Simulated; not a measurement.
AlHO₂: ²⁷Al NMR of the central transition

Cell: a structure deposited in the COD, its atoms then relaxed with PBE in this cell.

Space group Pnma (No. 62); a = 9.3400, b = 2.8200, c = 4.3350 Å.

| site | Wyckoff | site symmetry | x | y | z |
| --- | --- | --- | --- | --- | --- |
| Al | 4c | .m. | 0.8582 | 0.2500 | 0.0489 |
| H | 4c | .m. | 0.0943 | 0.2500 | 0.4205 |
| O9 | 4c | .m. | 0.1960 | 0.2500 | 0.6994 |
| O13 | 4c | .m. | 0.0550 | 0.2500 | 0.2004 |

One atom of each set is listed.

Level of theory: DFT, PBE, plane waves and PAW, scalar-relativistic, 420 eV cutoff, Γ-centred 3×8×5 k-points, Fermi–Dirac smearing 0.02 eV.

²⁷Al has I = 5/2 and Q = 146.6 mb (Pyykkö 2018); at 7.05 T its Larmor frequency is ν₀ = 78.3 MHz. Only the quadrupole interaction is simulated: positions count from each site's isotropic chemical shift, and J coupling is left out, as are shift anisotropy and dipolar coupling, which fast spinning averages.

Q: Give C_Q, η, the quadrupolar product P_Q = |C_Q|(1 + η²/3)^½, the second-order isotropic shift and the breadth of the pattern (fast magic-angle spinning) for each Al site.

A: 

```json
{"site": "Al", "first shell": "6 O at 1.85–1.95 Å", "C_Q (MHz)": "2.29", "η": "0.71", "P_Q (MHz)": "2.47", "δ_QIS (ppm)": "-5.99", "breadth (kHz)": "1.08"}
```

δ_QIS = −(ν_Q²/30ν₀²)[I(I+1) − 3/4](1 + η²/3) × 10⁶ ppm with ν_Q = 3|C_Q|/[2I(2I−1)]; it falls as 1/B₀² in ppm, and the breadth as 1/B₀ in kHz.

At this cell the PBE pressure is 10 GPa, so with PBE the cell would grow if it were relaxed. The entry's cell may itself be off. The entry's hydrogen positions were far off; the other atoms hardly move on relaxation.

Cost: the run behind this (16 atoms in its input) took 29 s on one thread of Intel Xeon 6975P-C (Granite Rapids). The command was `dft run input.yaml --threads 1 --pin off --max-ram 2560MiB --backend cpu --events-out ev --progress --plain --runs-dir out`. The host was shared, and the program was a development build.
